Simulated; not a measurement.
# TiPd₃: what symmetry allows forces and stress to be

```
CELL_PARAMETERS angstrom
3.90431 0.00000 0.00000
0.00000 3.56051 0.00000
0.00000 0.00000 3.90431
ATOMIC_POSITIONS crystal
Ti 0.00000 0.01324 0.00000
Pd 0.00000 0.49706 0.50000
Pd 0.50000 0.99264 0.50000
Pd 0.50000 0.49706 0.00000
```

All numbers below come from an electronic-structure code, DFT PBE, scalar-relativistic, plane waves, PAW.

Plane waves to 420 eV, a k mesh through Γ of 10×10×10 on the computed 4-atom cell and Gaussian smearing (0.10 eV); no spin polarisation.

This distorted cell has space group P4mm, with 8 operations.

**Question.** Without a calculation: in which directions can each atom feel a force?

**Answer.** A force must be left unchanged by every operation that keeps its atom in place, so it lies in the space that those operations leave fixed. Atoms that the group maps onto each other feel forces of one size.
```csv
atom,site symmetry,operations at the site,equivalent to atom,allowed force (Cartesian)
Ti1,4mm,8,1,"along (0.00, 1.00, 0.00)"
Pd2,2mm.,4,2,"along (0.00, 1.00, 0.00)"
Pd3,4mm,8,3,"along (0.00, 1.00, 0.00)"
Pd4,2mm.,4,2,"along (0.00, 1.00, 0.00)"
```

That leaves 3 independent force components of 12, tied by 1 condition that the forces sum to zero, so 2 remain. A relaxation in this cell that keeps the symmetry moves the atoms in these directions alone.

**Question.** And the stress tensor?

**Answer.** It must be invariant under the point group, which leaves 2 independent components: yz, xz, xy vanish; xx = zz.

**Question.** Do the computed values obey this?

**Answer.** Yes. Forces (eV/Å):
```
Ti1  0.000 -0.425  0.000
Pd2  0.000  0.038  0.000
Pd3  0.000  0.349  0.000
Pd4  0.000  0.038  0.000
```

Stress (GPa, compression positive, xx yy zz yz xz xy): 22.13 34.63 22.13 0.00 0.00 0.00. The program imposes the same operations on density, forces and stress, so this confirms the analysis and is no independent test of the calculation.

Timing: the PBE single point behind this (4 atoms in its input) took 12 s of wall time on one thread (processor not recorded). The program was a development build.
